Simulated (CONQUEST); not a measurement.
Crystal: SnS.

```
Sn S
1.0
     3.98700    0.00000    0.00000
     0.00000    4.33400    0.00000
     0.00000    0.00000   11.20000
Sn S
4 4
Cartesian
  2.9920 3.7861 9.8261
  1.0199 1.6405 6.9326
  2.9746 2.7168 4.2721
  1.0058 0.4986 1.3431
  2.9579 2.2830 1.7082
  0.9769 0.0696 3.8696
  2.9502 4.1932 7.2546
  1.0391 2.0838 9.5897
```

The cell isn't the ideal one: atoms moved at random, drawn with an rms of 0.05 Å.

Base run:

| Quantity | Value |
| --- | --- |
| Program | CONQUEST 1.3 |
| Functional | PBE |
| Potentials or basis | PseudoDojo NC PBE, SZ, linear scaling with L range 16 bohr, grid cutoff 120 Ha |
| Occupations | none (density matrix without k points) |
| Spin | no spin polarisation |

Its results: pressure 16.8 GPa; largest force 1.738 eV/Å.

The run is repeated on the same cell with these changes: potentials or basis from PseudoDojo NC PBE, SZ, linear scaling with L range 16 bohr, grid cutoff 120 Ha to PseudoDojo NC PBE, SZ, linear scaling with L range 14 bohr, grid cutoff 120 Ha. What comes out?

Pressure 18.5 GPa; largest force 1.498 eV/Å.

Caveats: the atomic basis is small; the density matrix is cut off at a finite range, which raises the energy and shifts forces and pressure; the basis of atomic orbitals isn't converged, which shifts pressures, moduli and gaps.

Time and hardware: of two timed runs behind this (PBE single point), the shorter took 2.8 min of wall time and the longer 3.9 min, on one thread of Intel Xeon Platinum 8488C (Sapphire Rapids). Launch command: `OMP_NUM_THREADS=1 Conquest`. The hosts were shared with other jobs, which can slow a run.
